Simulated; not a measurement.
How the equilibrium volume moves from PBEsol to PBEsol-D4

Computed equilibrium volume (Å³/atom) at each level. Volumes are each level's own minimum, from an equation of state or a relaxation of the cell. Among the elements in a form other than the usual one at room conditions: Ti, Ag, Bi. Space groups are those of the starting cells. Not every cell is the stable form of its formula. Spin polarisation and spin-orbit coupling are off unless named.

- PBEsol: unnamed code (all-electron LAPW, scalar-relativistic); k meshes of 512 to 1331 points
- PBEsol-D4: unnamed code (all-electron LAPW, scalar-relativistic); k meshes of 512 to 1331 points

```csv
crystal,PBEsol,PBEsol-D4
Ti (Im-3m),16.524,16.354
"HgTe (I-4m2, 2 atoms)",26.606,25.846
Ag (Im-3m),16.786,16.368
Bi (Im-3m),30.045,29.185
TiPd (Pm-3m),15.377,15.209
SnSe (Fm-3m),26.272,25.650
```

**Question.** How do the values move from PBEsol?

**Answer.** PBEsol-D4 lies below PBEsol in 6 of 6 crystals, with a median shift of -2.4 % (-2.9 % for Bi to -1.0 % for Ti). The figures use the values as printed. Spin-orbit coupling, where left out, moves volumes and moduli of the heaviest elements a little. Meshes of this size aren't converged for the metals. Columns can differ in task within a row, which adds scatter of its own.

Adding D4 contracts every cell, as expected from an attractive pairwise term whose energy deepens as atoms approach. The contraction is smallest in Ti and TiPd, where partly filled d bands give strong cohesion and a steep energy-volume curve, and clearly larger in Bi, HgTe and SnSe, whose polarisable heavy atoms sit in softer lattices. Ag shows that compressibility is probably not the whole story: its volume is close to that of Ti and its stiffness should be broadly comparable, yet it shrinks far more. This suggests that the strength and damping of the dispersion term for each element matter as much as the lattice's resistance to compression.

The smaller volumes are not in themselves an improvement. PBEsol is designed to give good equilibrium volumes for densely packed solids and already captures part of the medium-range attraction, so an added correction can overbind, particularly in metals, where conduction electrons screen the interaction between atomic dipoles. Deciding between the two levels would require reference volumes for these same structures, corrected for thermal and zero-point expansion.

Wall-clock times: PBEsol+D4 cell relaxation (6 runs), 5.3 s to 3.4 min each; PBEsol cell relaxation (5 runs), 5.3 s to 3.5 min each; PBEsol equation of state, 28 s. They ran on one thread of various AMD EPYC, Arm Neoverse and Intel Xeon processors. Launch command of the longest: `dft run input.yaml --threads 1 --pin off --max-ram 3072MiB --backend cpu --events-out ev --progress --plain --runs-dir out`. This isn't a like-for-like benchmark. The hosts were shared, so the times are rough. The program was a development build.
